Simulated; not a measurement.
# InClO: lattice vibrations and screening, part 3 of 4

Aim: for InClO, relax the cell, relax to small forces and stress, compute the phonons at Γ and, if it has a gap, its response to an electric field and read the electric field gradients at the nuclei.

DFT PBE, scalar-relativistic, plane waves, PAW.

### 5 Tight relaxation for the response runs

Response runs need a geometry at rest under their own mesh and occupations; hence this stricter relaxation.

Input file input.yaml:

```yaml
crystal:
  lattice:
    - [3.5768909708, 0.0, 0.0]
    - [0.0, 4.1514305367, 0.0]
    - [0.0, 0.0, 9.0636692316]
  atoms:
    - { symbol: In, position: [0.0, 0.0, 0.1112478275] }
    - { symbol: In, position: [0.5, 0.5, 0.8887521725] }
    - { symbol: Cl, position: [0.0, 0.5, 0.6875094971] }
    - { symbol: Cl, position: [0.5, 0.0, 0.3124905029] }
    - { symbol: O, position: [0.5, 0.0, 0.9595187618] }
    - { symbol: O, position: [0.0, 0.5, 0.0404812382] }
basis:
  ecutwfc: 420
kpoints:
  mp_grid: { grid: [8, 8, 4] }
hamiltonian:
  xc: pbe
scf:
  occupations: { method: fixed }
output:
  forces: true
  stress: true
  eigenvalues: true
relax:
  adjacent_minimum: "off"
  f_tol: 0.001
  max_steps: 60
  cell: { stress_tol: 0.01 }
```

The program printed:

```text
Warning: RAYON_NUM_THREADS=4 ignored (pool sized by the plan → 4); use --threads N
Engine: dft, x86_64-unknown-linux-gnu
Pseudopotentials: kind: paw
Pseudopotential: In, paw, valence charge 13, recommended cutoff 420 eV (normal), In.paw
Pseudopotential: Cl, paw, valence charge 7, recommended cutoff 420 eV (normal), Cl.paw
Pseudopotential: O, paw, valence charge 6, recommended cutoff 420 eV (normal), O.paw
Functional definition: PBE
  parameter kappa = 0.804
  parameter beta = 0.06672455060314922
  exchange = pbe_x(kappa = kappa, mu = beta*pi^2/3)
  correlation = pbe_c(beta = beta)
Crystal: 6 atoms, lattice volume = 134.588 Å³
Basis set: ecut = 420 eV, 2629 PW (Γ), exchange–correlation on 48×60×128 points (8 copies of the dense FFT grid, shifted against one another)
Bands: 32, of which v1, the nominal top of the filled ones, is band 26 counted from 1 (25 counted from 0)
Symmetry: 8 space group operations
Space group: Pmmn (ITA 59), of the structure as read, at distance tolerance 5.1e-5 Å
k-points: 75 of 256
Non-local potential: In, projectors of the file, l = 0: 2, l = 1: 2, l = 2: 2, l = 3: 2
Non-local potential: Cl, projectors of the file, l = 0: 2, l = 1: 2, l = 2: 2
Non-local potential: O, projectors of the file, l = 0: 2, l = 1: 2, l = 2: 1
PAW form: soft (Blöchl's): semilocal exchange-correlation on the pseudo side does not see the compensation charge
PAW one-centre angular grid: In, 590 points (default); XC on 64 Gauss nodes
PAW one-centre angular grid: Cl, 110 points (default); XC on 64 Gauss nodes
PAW one-centre angular grid: O, 110 points (default); XC on 64 Gauss nodes
Initial density: superposition of atomic densities (neutral atoms: chi_scale 0, normalization atom), corrected by the library's trained network
Initial wavefunctions: pseudopotential atomic-orbital guess
Functional: x = pbe(κ = 0.804, μ = 0.2195149727645171), c = pbe(β = 0.06672455060314922)
SCF iter   1: F=—  HF=-14492.869903 eV  |F-HF|=—  |Δ(HF+E_count)|=         —  Δρ=1.17e-3  dr2=1.02e-3  ethr=1.77e-3  ⟨swp⟩=5.0  Hψ=8567  notcnv=0  defer=300
preconditioner: auto → Resta (q_TF=auto, 2.328 Å⁻¹)  ε∞=3.4  [insulator: Δε(μ)=2.417 eV  Ē_g=14.918 eV  n_scr=30 (ndim 8)  ℏωp=23.1 eV  f_vac=0.229  ε∞_Penn≈3.4]
SCF iter   2: F=—  HF=-14492.869499 eV  |F-HF|=—  |Δ(HF+E_count)|=   4.03e-4  Δρ=5.90e-4  dr2=2.79e-4  ethr=1.97e-6  ⟨swp⟩=2.8  Hψ=5235  notcnv=0  defer=300
SCF iter   3: F=—  HF=-14492.869692 eV  |F-HF|=—  |Δ(HF+E_count)|=   1.93e-4  Δρ=3.25e-4  dr2=1.11e-4  ethr=5.37e-7  ⟨swp⟩=2.0  Hψ=4365  notcnv=0  defer=300
SCF iter   4: F=—  HF=-14492.869694 eV  |F-HF|=—  |Δ(HF+E_count)|=   2.31e-6  Δρ=6.34e-5  dr2=7.17e-6  ethr=2.13e-7  ⟨swp⟩=2.0  Hψ=3619  notcnv=0  defer=234
SCF iter   5: F=—  HF=-14492.869690 eV  |F-HF|=—  |Δ(HF+E_count)|=   4.26e-6  Δρ=2.05e-5  dr2=6.66e-7  ethr=1.38e-8  ⟨swp⟩=2.4  Hψ=3821  notcnv=0  defer=156
SCF iter   6: F=-14492.869691 eV  HF=-14492.869691 eV  |F-HF|=1.58e-7  |Δ(HF+E_count)|=   9.55e-7  Δρ=6.93e-6  dr2=5.89e-8  ethr=1.92e-10  ⟨swp⟩=10.3  Hψ=13988  notcnv=0
SCF 1 converged in 6 iterations: F = -14492.869691 eV  dr2 = 5.89e-8
relax step   1: F+E_penalty+E_count = -14492.86969132 eV  Δ(F+E_penalty+E_count) = +0.000e0 eV  max|allowed force component| = 5.008e-4 eV/Å  Δτ_max = 0.0000 Å  P = +0.010 GPa  Ω = 134.588 Å³  (6 SCF iters, dr2 threshold 1.00e-7 eV, accepted)
Crystal: 6 atoms, lattice volume = 134.707 Å³
Initial density: handed on by an earlier stage of this run
Initial wavefunctions: those handed on with the density
iter 1 solved again at ethr=4.37e-8 eV; its pass at ethr=3.10e-3 eV (dr2=2.27e-5 eV) is discarded
SCF iter   1: F=—  HF=-14492.869560 eV  |F-HF|=—  |Δ(HF+E_count)|=         —  Δρ=1.25e-4  dr2=2.03e-5  ethr=4.37e-8  ⟨swp⟩=3.1  Hψ=10770  notcnv=0  defer=300
preconditioner: auto → Resta (q_TF=auto, 2.328 Å⁻¹)  ε∞=3.4  [insulator: Δε(μ)=2.413 eV  Ē_g=14.914 eV  n_scr=30 (ndim 8)  ℏωp=23.1 eV  f_vac=0.228  ε∞_Penn≈3.4]
SCF iter   2: F=—  HF=-14492.869549 eV  |F-HF|=—  |Δ(HF+E_count)|=   1.06e-5  Δρ=6.04e-5  dr2=3.89e-6  ethr=3.91e-8  ⟨swp⟩=2.6  Hψ=4012  notcnv=0  defer=135
SCF iter   3: F=—  HF=-14492.869547 eV  |F-HF|=—  |Δ(HF+E_count)|=   2.41e-6  Δρ=2.02e-5  dr2=7.47e-7  ethr=7.48e-9  ⟨swp⟩=3.0  Hψ=4484  notcnv=0  defer=135
SCF iter   4: F=—  HF=-14492.869547 eV  |F-HF|=—  |Δ(HF+E_count)|=   2.36e-8  Δρ=1.28e-5  dr2=1.78e-7  ethr=1.44e-9  ⟨swp⟩=2.0  Hψ=3176  notcnv=0  defer=135
SCF iter   5: F=—  HF=-14492.869547 eV  |F-HF|=—  |Δ(HF+E_count)|=   3.44e-9  Δρ=2.48e-6  dr2=8.14e-9  ethr=3.43e-10  ⟨swp⟩=2.0  Hψ=3521  notcnv=0  defer=135
SCF iter   6: F=-14492.869547 eV  HF=-14492.869547 eV  |F-HF|=1.51e-9  |Δ(HF+E_count)|=   1.01e-8  Δρ=7.97e-7  dr2=7.72e-10  ethr=7.00e-12  ⟨swp⟩=9.0  Hψ=12201  notcnv=0
SCF 2 converged in 6 iterations: F = -14492.869547 eV  dr2 = 7.72e-10
relax step   2: F+E_penalty+E_count = -14492.86954679 eV  Δ(F+E_penalty+E_count) = +1.445e-4 eV  max|allowed force component| = 1.041e-3 eV/Å  Δτ_max = 0.0024 Å  P = +0.007 GPa  Ω = 134.707 Å³  energy of the carried Pulay correction = -1.726e-4 eV  (6 SCF iters, dr2 threshold 3.64e-9 eV, accepted)
Crystal: 6 atoms, lattice volume = 135.286 Å³
Basis set: ecut = 420 eV, 2633 PW (Γ), exchange–correlation on 48×60×128 points (8 copies of the dense FFT grid, shifted against one another)
iter 1 solved again at ethr=1.18e-6 eV; its pass at ethr=3.10e-3 eV (dr2=6.11e-4 eV) is discarded
SCF iter   1: F=—  HF=-14492.868903 eV  |F-HF|=—  |Δ(HF+E_count)|=         —  Δρ=6.79e-4  dr2=5.62e-4  ethr=1.18e-6  ⟨swp⟩=2.6  Hψ=10653  notcnv=0  defer=300
preconditioner: auto → Resta (q_TF=auto, 2.326 Å⁻¹)  ε∞=3.4  [insulator: Δε(μ)=2.415 eV  Ē_g=14.908 eV  n_scr=30 (ndim 8)  ℏωp=23.0 eV  f_vac=0.231  ε∞_Penn≈3.4]
SCF iter   2: F=—  HF=-14492.868761 eV  |F-HF|=—  |Δ(HF+E_count)|=   1.42e-4  Δρ=3.11e-4  dr2=9.82e-5  ethr=1.08e-6  ⟨swp⟩=2.1  Hψ=3668  notcnv=0  defer=300
SCF iter   3: F=—  HF=-14492.868745 eV  |F-HF|=—  |Δ(HF+E_count)|=   1.54e-5  Δρ=8.97e-5  dr2=1.47e-5  ethr=1.89e-7  ⟨swp⟩=2.3  Hψ=3986  notcnv=0  defer=145
SCF iter   4: F=—  HF=-14492.868742 eV  |F-HF|=—  |Δ(HF+E_count)|=   3.16e-6  Δρ=6.65e-5  dr2=4.81e-6  ethr=2.82e-8  ⟨swp⟩=2.0  Hψ=3191  notcnv=0  defer=135
SCF iter   5: F=—  HF=-14492.868744 eV  |F-HF|=—  |Δ(HF+E_count)|=   2.07e-6  Δρ=1.26e-5  dr2=2.01e-7  ethr=9.25e-9  ⟨swp⟩=2.0  Hψ=3779  notcnv=0  defer=135
SCF iter   6: F=—  HF=-14492.868744 eV  |F-HF|=—  |Δ(HF+E_count)|=   1.44e-7  Δρ=3.89e-6  dr2=1.83e-8  ethr=3.87e-10  ⟨swp⟩=2.3  Hψ=3628  notcnv=0  defer=135
SCF iter   7: F=-14492.868744 eV  HF=-14492.868744 eV  |F-HF|=1.76e-9  |Δ(HF+E_count)|=   2.87e-8  Δρ=6.72e-7  dr2=8.83e-10  ethr=1.84e-12  ⟨swp⟩=9.3  Hψ=14107  notcnv=0
SCF 3 converged in 7 iterations: F = -14492.868744 eV  dr2 = 8.83e-10
relax step   3: F+E_penalty+E_count = -14492.86874426 eV  Δ(F+E_penalty+E_count) = +8.025e-4 eV  max|allowed force component| = 3.968e-3 eV/Å  Δτ_max = 0.0127 Å  P = +0.006 GPa  Ω = 135.286 Å³  energy of the carried Pulay correction = -1.014e-3 eV  (7 SCF iters, dr2 threshold 9.59e-10 eV, accepted)
[... 10 lines left out ...]
relax step   4: F+E_penalty+E_count = -14492.86887734 eV  Δ(F+E_penalty+E_count) = -1.331e-4 eV  max|allowed force component| = 1.029e-3 eV/Å  Δτ_max = 0.0024 Å  P = -0.002 GPa  Ω = 135.197 Å³  energy of the carried Pulay correction = -8.849e-4 eV  (6 SCF iters, dr2 threshold 1.10e-9 eV, accepted)
[... 9 lines left out ...]
relax step   5: F+E_penalty+E_count = -14492.86888639 eV  Δ(F+E_penalty+E_count) = -9.053e-6 eV  max|allowed force component| = 1.121e-4 eV/Å  Δτ_max = 0.0000 Å  P = -0.000 GPa  Ω = 135.191 Å³  energy of the carried Pulay correction = -8.760e-4 eV  (5 SCF iters, dr2 threshold 6.62e-11 eV, accepted)
[... 10 lines left out ...]
relax step   6: F+E_penalty+E_count = -14492.86984681 eV  Δ(F+E_penalty+E_count) = -9.604e-4 eV  max|allowed force component| = 8.223e-5 eV/Å  Δτ_max = 0.0000 Å  P = +0.009 GPa  Ω = 135.191 Å³  stress off target by 1.87e-2 GPa  SCF on the basis re-selected at this cell (its energy is not comparable with the rows above)  (6 SCF iters)
[... 13 lines left out ...]
relax step   7: F+E_penalty+E_count = -14492.86938075 eV  Δ(F+E_penalty+E_count) = +4.661e-4 eV  max|allowed force component| = 1.545e-4 eV/Å  Δτ_max = 0.0070 Å  P = +0.004 GPa  Ω = 135.529 Å³  energy of the carried Pulay correction = -4.905e-4 eV  (7 SCF iters, dr2 threshold 8.77e-10 eV, accepted)
[... 12 lines left out ...]
relax step   8: F+E_penalty+E_count = -14492.86925547 eV  Δ(F+E_penalty+E_count) = +1.253e-4 eV  max|allowed force component| = 8.921e-5 eV/Å  Δτ_max = 0.0017 Å  P = +0.000 GPa  Ω = 135.615 Å³  energy of the carried Pulay correction = -6.168e-4 eV  (8 SCF iters, accepted)
iter 1 solved again at ethr=3.70e-8 eV; its pass at ethr=3.10e-3 eV (dr2=1.93e-5 eV) is discarded
SCF iter   1: F=—  HF=-14492.869807 eV  |F-HF|=—  |Δ(HF+E_count)|=         —  Δρ=3.57e-5  dr2=1.03e-7  ethr=3.70e-8  ⟨swp⟩=4.3  Hψ=16740  notcnv=0  defer=300
preconditioner: auto → Resta (q_TF=auto, 2.325 Å⁻¹)  ε∞=3.4  [insulator: Δε(μ)=2.420 eV  Ē_g=14.915 eV  n_scr=30 (ndim 8)  ℏωp=23.0 eV  f_vac=0.232  ε∞_Penn≈3.4]
SCF iter   2: F=—  HF=-14492.869878 eV  |F-HF|=—  |Δ(HF+E_count)|=   7.12e-5  Δρ=1.78e-5  dr2=3.16e-8  ethr=1.97e-10  ⟨swp⟩=2.7  Hψ=4397  notcnv=0  defer=300
SCF iter   3: F=—  HF=-14492.869901 eV  |F-HF|=—  |Δ(HF+E_count)|=   2.27e-5  Δρ=6.86e-6  dr2=4.73e-9  ethr=6.08e-11  ⟨swp⟩=2.0  Hψ=3575  notcnv=0  defer=300
SCF iter   4: F=—  HF=-14492.869905 eV  |F-HF|=—  |Δ(HF+E_count)|=   3.69e-6  Δρ=3.58e-7  dr2=1.39e-10  ethr=9.10e-12  ⟨swp⟩=2.6  Hψ=4293  notcnv=0  defer=300
SCF iter   5: F=—  HF=-14492.869905 eV  |F-HF|=—  |Δ(HF+E_count)|=   1.33e-9  Δρ=1.35e-7  dr2=1.93e-11  ethr=1.00e-12  ⟨swp⟩=2.0  Hψ=2782  notcnv=0  defer=300
SCF iter   6: F=-14492.869905 eV  HF=-14492.869905 eV  |F-HF|=1.09e-11  |Δ(HF+E_count)|=  1.24e-10  Δρ=2.67e-8  dr2=1.44e-12  ethr=1.00e-12  ⟨swp⟩=12.4  Hψ=15747  notcnv=0
SCF 9 converged in 6 iterations: F = -14492.869905 eV  dr2 = 1.44e-12
relax step   9: F+E_penalty+E_count = -14492.86990455 eV  Δ(F+E_penalty+E_count) = -6.491e-4 eV  max|allowed force component| = 1.879e-4 eV/Å  Δτ_max = 0.0000 Å  P = +0.003 GPa  Ω = 135.615 Å³  stress off target by 9.42e-3 GPa  SCF on the basis re-selected at this cell (its energy is not comparable with the rows above)  (6 SCF iters)
basis re-selected at this cell: Δ(F+E_penalty+E_count) = -6.491e-4 eV, ΔP = +0.003 GPa vs the last step (what re-selecting the basis moved, of the pressure what is left beyond the Pulay correction that the steps carried, after the strain that the cell walked since its last selection, with what the two solves' SCF thresholds leave and, on support functions, any second-order correction that the steps lacked; it is no measure of the basis error at this ecutwfc). This SCF's stress stands 9.42e-3 GPa from its target on what of the cell is left free (relax.cell.stress_tol is 1.00e-2 GPa) and its largest allowed force component is 1.88e-4 eV/Å (relax.f_tol is 1.00e-3 eV/Å): within both
SCF converged after 6 iterations
Free energy (F): -14492.869905 eV
Harris-Foulkes:  -14492.869905 eV  (|F-HF|=1.09e-11)
Internal energy: -14492.869905 eV  (E = F + TS)
E sigma→0 (E₀):  -14492.869905 eV
Fermi energy:    2.780695 eV
--- Per-component energies (eV) ---
  E_band       = -265.616417
  E_kinetic    = 1159.083002
  E_local      = -6968.454667  (includes V_loc(G=0)·N_el)
  E_nonlocal   = 894.777338
  E_hartree    = 2981.421769
  E_xc         = -787.778782
  E_vxc        = -625.589819  (∫ρ·V_xc dr)
  E_paw        = -9955.403090  (= ΣΔE_a)
  E_vpaw       = -688.280838  (= ΣTr[D̂ρ^β])
  E_aug_tail   = 0.005029  (compensation charges beyond the density's cutoff)
  E_ewald      = -1816.520503
  E_smearing   = -0.000000  (= −TS)
  E_closure    = -0.000000  (closes the sum)
  Σ components = -14492.869905   (vs F -14492.869905, Δ=0.00e0)
--- Forces (eV/Å), atoms counted from 1 ---
  atom   1  In     0.00000000    -0.00000000    -0.00018789
  atom   2  In     0.00000000     0.00000000     0.00018789
  atom   3  Cl    -0.00000000    -0.00000000    -0.00005333
  atom   4  Cl     0.00000000     0.00000000     0.00005333
  atom   5  O     -0.00000000     0.00000000     0.00001175
  atom   6  O      0.00000000    -0.00000000    -0.00001175
  max |Σ_I F_I| component: 3.05e-20 eV/Å
--- Stress (GPa, compression-positive) ---
        0.001208       0.000000       0.000000
        0.000000      -0.000249       0.000000
        0.000000       0.000000       0.009416
  P = ⅓ Tr σ = 0.0035 GPa (0.035 kbar)
--- Band table (eV; the first three rows and the last of 75) ---
  k-point 0: bands = ["-14.3917", "-13.6586", "-10.9289", "-10.8122", "-9.7918", "-9.7681", "-9.7246", "-9.6239", "-9.6123", "-9.5257", "-9.4747", "-9.3907", "-9.2590", "-8.2744", "-1.3084", "-0.8206", "-0.0194", "0.3781", "1.4525", "1.8566", "1.8627", "2.0607", "2.0621", "2.2152", "2.2469", "2.5652", "5.2011", "7.5795", "9.4602", "9.6029", "11.3018", "12.1168"]
  k-point 1: bands = ["-14.3916", "-13.6586", "-10.9166", "-10.8269", "-9.7917", "-9.7680", "-9.7246", "-9.6229", "-9.6123", "-9.5257", "-9.4747", "-9.3907", "-9.2552", "-8.2763", "-1.3510", "-0.8198", "0.0959", "0.3804", "1.4415", "1.8444", "1.8543", "1.9303", "2.0895", "2.1978", "2.2666", "2.5630", "5.3574", "7.4495", "9.2981", "9.7937", "11.3624", "12.0410"]
  k-point 2: bands = ["-14.3916", "-13.6586", "-10.8981", "-10.8479", "-9.7917", "-9.7680", "-9.7246", "-9.6219", "-9.6123", "-9.5257", "-9.4746", "-9.3907", "-9.2514", "-8.2782", "-1.3895", "-0.8192", "0.2188", "0.3825", "1.4309", "1.7821", "1.8274", "1.8609", "2.1425", "2.1559", "2.2851", "2.5606", "5.5259", "7.3022", "9.2279", "9.8898", "11.4797", "11.9662"]
  k-point 74: bands = ["-13.7214", "-13.7214", "-10.8334", "-10.8334", "-9.6716", "-9.6716", "-9.6307", "-9.6307", "-9.4565", "-9.4565", "-9.3783", "-9.3783", "-8.7504", "-8.7504", "-2.4848", "-2.4848", "-0.1195", "-0.1195", "0.2100", "0.2100", "1.6897", "1.6897", "2.1266", "2.1266", "2.7692", "2.7692", "7.9414", "7.9414", "9.6412", "9.6412", "11.3537", "11.3537"]
--- Relaxed structure (7 steps of the walk, 7 accepted, 2 SCFs on fresh bases) ---
  F+E_penalty+E_count = -14492.86990455 eV   max|allowed force component| = 1.879e-4 eV/Å   (the final SCF, on the basis selected at the relaxed cell)
  cell:  # Å, volume = 135.6152 Å³
    - [3.5763052339764827, 2.0163609207102245e-33, -6.1330978004935995e-33]
    - [2.340239713086016e-33, 4.150926195196724, -5.65557930662454e-34]
    - [-1.554097407008598e-32, -1.2347623233766944e-33, 9.135425717234353]
  atoms:
    - { symbol: In, position: [3.35401294304169e-34, -5.345529420184391e-51, 0.11042422137953573] }
    - { symbol: In, position: [0.5, 0.5000000000000001, 0.8895757786204646] }
    - { symbol: Cl, position: [-1.076312849113212e-33, 0.5000000000000001, 0.6898685216648577] }
    - { symbol: Cl, position: [0.5, -1.0691058840368783e-50, 0.3101314783351425] }
    - { symbol: O, position: [0.5, -4.276423536147513e-50, 0.9598384754271176] }
    - { symbol: O, position: [2.0163338679322536e-34, 0.5000000000000001, 0.04016152457288255] }
```

Run time: 45 s. Hardware: 4 threads of an x86-64 CPU, shared host; peak memory 0.7 GiB.

Step by step:

| step | E - E(step 1) (eV/cell) | largest force component (eV/Å) | pressure (GPa) | volume (Å³) |
| --- | --- | --- | --- | --- |
| 1 | 0.0000 | 0.0005 | 0.01 | 134.59 |
| 2 | 0.0001 | 0.0010 | 0.01 | 134.71 |
| 3 | 0.0009 | 0.0040 | 0.01 | 135.29 |
| 4 | 0.0008 | 0.0010 | 0.00 | 135.20 |
| 5 | 0.0008 | 0.0001 | 0.00 | 135.19 |
| 6 | -0.0002 | 0.0001 | 0.01 | 135.19 |
| 7 | 0.0003 | 0.0002 | 0.00 | 135.53 |
| 8 | 0.0004 | 0.0001 | 0.00 | 135.62 |
| 9 | -0.0002 | 0.0002 | 0.00 | 135.62 |

Step 1 is the start. Steps 6, 9 each repeat the geometry before them on a plane-wave basis chosen anew, so the energy can jump there without any move.

|  | before | after | change |
| --- | --- | --- | --- |
| a (Å) | 3.577 | 3.576 | 0.0 % |
| b (Å) | 4.151 | 4.151 | 0.0 % |
| c (Å) | 9.064 | 9.135 | +0.8 % |
| volume (Å³/atom) | 22.43 | 22.60 | +0.8 % |
| shortest distance (Å) | 2.173 | 2.172 | 0.0 % |
| space group (0.01 Å) | Pmmn | Pmmn | same |

The run keeps the 8 symmetry operations of the start, so it could not have lowered the symmetry.

(Continued in part 4 of 4.)
